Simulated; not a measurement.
**Compressing TiGeSb**

Method: DFT PBEsol, scalar-relativistic, plane waves, PAW. Settings: 420 eV cutoff, 10×10×6 k-mesh, Gaussian smearing of 0.10 eV, no spin polarisation.

Starting point, cell and atoms relaxed:

```
Ti Ge Sb
1.0
     3.67434    0.00000    0.00000
     0.00000    3.67434    0.00000
     0.00000    0.00000    8.14575
Ti Ge Sb
2 2 2
Direct
  0.50000 0.00000 0.24761
  0.00000 0.50000 0.75239
  0.00000 0.00000 0.00000
  0.50000 0.50000 0.00000
  0.50000 0.00000 0.61620
  0.00000 0.50000 0.38380
```

Cell and atoms are relaxed at each pressure within the symmetry of the start, at zero temperature, so transitions that lower the symmetry aren't seen. The k-mesh given is that at zero pressure and may differ at others. a, b and c are the lengths of the cell vectors above.

| P (GPa) | V (Å³/atom) | V/V0 | a (Å) | b (Å) | c (Å) |
| --- | --- | --- | --- | --- | --- |
| -3 | 18.87 | 1.029 | 3.710 | 3.710 | 8.226 |
| 0 | 18.33 | 1.000 | 3.674 | 3.674 | 8.146 |
| 3 | 17.87 | 0.975 | 3.644 | 3.644 | 8.073 |
| 8 | 17.22 | 0.939 | 3.600 | 3.600 | 7.971 |
| 15 | 16.48 | 0.899 | 3.549 | 3.549 | 7.852 |
| 30 | 15.30 | 0.835 | 3.463 | 3.463 | 7.656 |
| 60 | 13.77 | 0.751 | 3.347 | 3.347 | 7.376 |

Task: What bulk modulus and pressure derivative fit these points?

Result: A third-order Birch–Murnaghan fit gives B0 = 112 GPa and B0' = 4.4.

Task: Which cell vector or vectors give way most up to 60 GPa?

Result: c: the changes are a -8.9 %, b -8.9 %, c -9.5 %.

Cost: 7 of the runs behind this (inputs of 6 atoms) took 1.9 to 3.3 min of wall time each (median 2.7 min), on one thread of Arm Neoverse V1 or Arm Neoverse V2. Of these: PBEsol cell relaxation, 3.3 min. Launch command: `dft run input.yaml --threads 1 --pin off --max-ram 2560MiB --backend cpu --events-out ev --progress --plain --runs-dir out`. The hosts were shared with other jobs. The program was a development build.
